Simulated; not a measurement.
Space group Pm-3m (No. 221). a = 4.235 Å, b = 4.235 Å, c = 4.235 Å, α = 90.00°, β = 90.00°, γ = 90.00°
```json
{"atom": "In", "site": "1a", "symmetry": "m-3m", "x": "0.0000", "y": "0.0000", "z": "0.0000"}
{"atom": "Ag", "site": "3c", "symmetry": "4/mm.m", "x": "0.0000", "y": "0.5000", "z": "0.5000"}
```

Equation of state of this InAg3 structure (not necessarily the ground state), with shape and atoms relaxed at each volume where symmetry leaves them free. It has no gap at any of these volumes. Level of theory: DFT PBE, scalar-relativistic, plane waves, PAW.

Cutoff 420 eV; k points 10×10×10 on the computed 4-atom cell (Γ-centred); Gaussian smearing, width 0.10 eV; no spin polarisation.

```json
{"V (Å³/atom)": "16.709", "E − E(largest V) (meV/atom)": "51.52", "P (GPa)": "14.71"}
{"V (Å³/atom)": "17.279", "E − E(largest V) (meV/atom)": "8.30", "P (GPa)": "9.79"}
{"V (Å³/atom)": "17.849", "E − E(largest V) (meV/atom)": "-19.04", "P (GPa)": "5.80"}
{"V (Å³/atom)": "18.418", "E − E(largest V) (meV/atom)": "-33.68", "P (GPa)": "2.59"}
{"V (Å³/atom)": "18.988", "E − E(largest V) (meV/atom)": "-38.09", "P (GPa)": "0.00"}
{"V (Å³/atom)": "19.558", "E − E(largest V) (meV/atom)": "-34.17", "P (GPa)": "-2.14"}
{"V (Å³/atom)": "20.127", "E − E(largest V) (meV/atom)": "-23.26", "P (GPa)": "-3.91"}
{"V (Å³/atom)": "20.887", "E − E(largest V) (meV/atom)": "0.00", "P (GPa)": "-5.77"}
```

Q: Fit a third-order Birch–Murnaghan equation to E(V).

A: V0 = 18.98 Å³/atom, B0 = 79 GPa, B0' = 5.8.

Wall times with 4 atoms in the input, where recorded: PBE single point (7 runs), 5.6 to 6.7 s each; PBE cell relaxation, 51 s. They ran on one thread (processor not recorded). Each time covers all that its run computed. The program was a development build.
